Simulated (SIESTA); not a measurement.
## AgI (Iodargyrite) under changes of volume

One of the cells (34.302 Å³/atom); the others are scaled copies at fixed shape and fractional positions:

```
CELL_PARAMETERS angstrom
4.59000 0.00000 0.00000
-2.29500 3.97506 0.00000
0.00000 0.00000 7.52000
ATOMIC_POSITIONS crystal
I 0.33333 0.66667 0.50000
I 0.66667 0.33333 0.00000
Ag 0.33333 0.66667 0.13000
Ag 0.66667 0.33333 0.63000
```

| Property | Result |
| --- | --- |
| Program | SIESTA 5.4.2 |
| Functional | LDA |
| Potentials or basis | PseudoDojo 0.4 standard (LDA files) |
| Basis | DZP (energy shift 0.003 Ry; two zetas on semicore shells) |
| Grid cutoff | 800 Ry |
| Energy shift | 0.003 Ry |
| k mesh | 7 × 7 × 4 |
| Occupations | fermi-dirac, width 0.05 eV |
| Spin | no spin polarisation |

```csv
volume (Å³/atom),energy over the lowest point (meV/atom),pressure (GPa),gap on the mesh (eV),largest force (eV/Å)
32.243,0.00,0.3,1.52,0.126
32.929,0.53,-0.5,1.50,0.116
33.616,?,?,?,?
34.302,11.57,-2.0,1.47,0.100
34.988,21.27,-2.5,1.46,0.092
35.674,33.27,-3.0,1.44,0.085
36.360,47.29,-3.5,1.43,0.078
```

Q: What does the run at 33.616 Å³/atom give?

A: Energy over the lowest point 4.53 meV/atom; pressure -1.3 GPa; gap on the mesh 1.49 eV; largest force 0.107 eV/Å.

Worked out: A Birch-Murnaghan fit of order 3 (a polynomial in V^(-2/3)) to the other rows has its minimum at 32.49 Å³/atom with B0 = V·E''(V) = 42 GPa and B' = 5.3 at fixed shape and positions, which overstates the stiffness. It gives 4.54 meV/atom at 33.616 Å³/atom, against the run's 4.53, and -dE/dV = -1.3 GPa, against -1.3. A straight line through the other rows of the gap, of slope -0.744 eV per unit of ln V (its deformation potential), gives 1.49 eV, against the run's 1.49.

Energies are extrapolated to zero smearing.

Caveats: short orbitals over semicore shells can move pressures by several GPa; spin-orbit coupling is left out, which moves the levels of the heavy elements; an odd mesh through Γ misses points on the zone boundary, where band edges often lie; the basis of atomic orbitals isn't converged, which shifts pressures, moduli and gaps.

Time and hardware: 7 timed runs behind this (LDA single point; inputs of 4 atoms) needed 65 to 76 s of wall time each (median 71 s), on one thread of Intel Xeon Platinum 8259CL (Skylake/Cascade Lake). Launch command of the longest: `siesta < AgI.fdf > AgI.out 2>&1`. The hosts were shared with other jobs.
